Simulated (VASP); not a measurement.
# KNbO₃: 2 changes to a working input (nudged elastic band)

KNbO₃, P4mm (no. 99), 5 atoms in the cell. PBE, nudged elastic band; PAW potentials Nb_sv, K_sv, O (PBE set).

This input works:

INCAR.step1:
```
PREC = Normal
ENCUT = 500
EDIFF = 1E-6
ISMEAR = 0
SIGMA = 0.05
LREAL = False
LASPH = True
NELM = 100
ALGO = Normal
LWAVE = False
LCHARG = False
IBRION = 2
NSW = 100
ISIF = 2
EDIFFG = -0.02
POTIM = 0.5
KPAR = 6
```

INCAR.step3:
```
PREC = Normal
ENCUT = 500
EDIFF = 1E-6
ISMEAR = 0
SIGMA = 0.05
LREAL = False
LASPH = True
NELM = 100
ALGO = Normal
LWAVE = False
LCHARG = False
IBRION = 1
POTIM = 0.3
NSW = 200
EDIFFG = -0.05
SPRING = -5
IMAGES = 3
KPAR = 2
```

KPOINTS:
```
k-points
0
Gamma
  5 5 5
```

00/POSCAR:
```
KNbO3
1.0
    3.9960000000      0.0000000000      0.0000000000
    0.0000000000      3.9960000000      0.0000000000
    0.0000000000      0.0000000000      4.0630000000
Nb K O
1 1 3
Direct
    0.5000000000      0.5000000000      0.5018406879
    1.0000000000      0.0000000000      0.0177866660
    0.0000000000      0.5000000000      0.5396946967
    0.5000000000      0.0000000000      0.5396946967
    0.5000000000      0.5000000000      0.0429832527
```

01/POSCAR:
```
KNbO3
1.0
    3.9960000000      0.0000000000      0.0000000000
    0.0000000000      3.9960000000      0.0000000000
    0.0000000000      0.0000000000      4.0630000000
Nb K O
1 1 3
Direct
    0.5000000000      0.5000000000      0.5151202694
    1.0000000000      0.0000000000      0.0230934839
    0.0000000000      0.5000000000      0.5340473157
    0.5000000000      0.0000000000      0.5340473157
    0.5000000000      0.5000000000      0.0356916152
```

02/POSCAR:
```
KNbO3
1.0
    3.9960000000      0.0000000000      0.0000000000
    0.0000000000      3.9960000000      0.0000000000
    0.0000000000      0.0000000000      4.0630000000
Nb K O
1 1 3
Direct
    0.5000000000      0.5000000000      0.5283998509
    1.0000000000      0.0000000000      0.0284003019
    0.0000000000      0.5000000000      0.5283999347
    0.5000000000      0.0000000000      0.5283999347
    0.5000000000      0.5000000000      0.0283999777
```

03/POSCAR:
```
KNbO3
1.0
    3.9960000000      0.0000000000      0.0000000000
    0.0000000000      3.9960000000      0.0000000000
    0.0000000000      0.0000000000      4.0630000000
Nb K O
1 1 3
Direct
    0.5000000000      0.5000000000      0.5416794325
    1.0000000000      0.0000000000      0.0337071198
    0.0000000000      0.5000000000      0.5227525538
    0.5000000000      0.0000000000      0.5227525538
    0.5000000000      0.5000000000      0.0211083402
```

04/POSCAR:
```
KNbO3
1.0
    3.9960000000      0.0000000000      0.0000000000
    0.0000000000      3.9960000000      0.0000000000
    0.0000000000      0.0000000000      4.0630000000
Nb K O
1 1 3
Direct
    0.5000000000      0.5000000000      0.5549590140
    1.0000000000      0.0000000000      0.0390139378
    0.0000000000      0.5000000000      0.5171051728
    0.5000000000      0.0000000000      0.5171051728
    0.5000000000      0.5000000000      0.0138167027
```

POSCAR.step1:
```
KNbO3
1.0
    3.9960000000      0.0000000000      0.0000000000
    0.0000000000      3.9960000000      0.0000000000
    0.0000000000      0.0000000000      4.0630000000
Nb K O
1 1 3
Direct
    0.5000000000      0.5000000000      0.5000000000
    0.0000000000      0.0000000000      0.0180000000
    0.0000000000      0.5000000000      0.5400000000
    0.5000000000      0.0000000000      0.5400000000
    0.5000000000      0.5000000000      0.0440000000
```

POSCAR.step2:
```
KNbO3
1.0
    3.9960000000      0.0000000000      0.0000000000
    0.0000000000      3.9960000000      0.0000000000
    0.0000000000      0.0000000000      4.0630000000
Nb K O
1 1 3
Direct
    0.5000000000      0.5000000000      0.5000000000
    0.0000000000      0.0000000000     -0.0180000000
    0.0000000000      0.5000000000      0.4600000000
    0.5000000000      0.0000000000      0.4600000000
    0.5000000000      0.5000000000     -0.0440000000
```

Commands (each step's output is kept before the next begins):
```
cat potpaw_PBE.64/Nb_sv/POTCAR potpaw_PBE.64/K_sv/POTCAR potpaw_PBE.64/O/POTCAR > POTCAR
cp INCAR.step1 INCAR
cp POSCAR.step1 POSCAR
mpirun -np 6 vasp_std > vasp.out
cp POSCAR.step2 POSCAR
mpirun -np 6 vasp_std > vasp.out
# 00 and 04 hold the relaxed ends, the second shifted as a whole so that the mean position stays; the images between are interpolated (linear, which pair distances (IDPP) leave as it is)
cp INCAR.step3 INCAR
mpirun -np 6 vasp_std > vasp.out
```

Change A:

```
(step 3)
- NSW = 200
+ NSW = 4
```

Change B:

```
(step 3)
- SPRING = -5
+ SPRING = -200
```

How does each of the changed runs end?

## Answer

- A: NSW stops the run before it has reached its goal. Too few ionic steps.
- B: The run ends normally, and stays near the working input's results: barrier within 0.02 eV.

NSW ends the run before it has reached its goal, and VASP stops without an error.

Timing: 4 timed runs behind this (inputs of 5 atoms; 1 unconverged or failed) lasted 40 s to 9.5 min of wall time each, on 6 MPI ranks of Intel Xeon Platinum 8488C (Sapphire Rapids). For example: PBE path search (2 runs), 43 to 47 s each; PBE relaxation, 9.5 min. Each time covers all that its run computed. The hosts were shared, so the times are rough.
